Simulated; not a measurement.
# TiAs: the effect of functional

Crystal: TiAs.

```
As Ti
1.0
     3.72862    0.00000    0.00000
    -1.86431    3.22908    0.00000
     0.00000    0.00000    6.10293
As Ti
2 2
Direct
  0.33333 0.66667 0.25000
  0.66667 0.33333 0.75000
  0.00000 0.00000 0.00000
  0.00000 0.00000 0.50000
```

The cell is a database's computed one.

The cell isn't the ideal one: volume scaled by 1.04.

Alike in all runs:

```yaml
Program: an electronic-structure code
Task: single point
Potentials_or_basis: built-in PAW
k_mesh: 8 × 8 × 5
Occupations: fermi-dirac, width 0.05 eV
Spin: no spin polarisation
```

```tsv
functional	cutoff	pressure (GPa)
LDA	420 eV (not typed: the program's choice for these potentials)	-10.6
PBEsol	420 eV (not typed: the program's choice for these potentials)	-7.6
r2SCAN	500 eV (not typed: the program's choice for these potentials)	?
```

Task: What does the run with functional r2SCAN give?

Result: Pressure -4.7 GPa.

Caveats: the PAW data sets come from PBE, with cores solved anew for the run's functional, which leaves a small shift of forces and pressure.

Wall time of the runs with 4 atoms in the input: PBEsol single point, 2.5 s; LDA single point, 2.7 s; r2SCAN single point, 8.7 s. They ran on 2 threads of Intel Xeon at 2.7 GHz. This isn't a like-for-like benchmark. The hosts were shared, so the times are rough. The program was a development build.
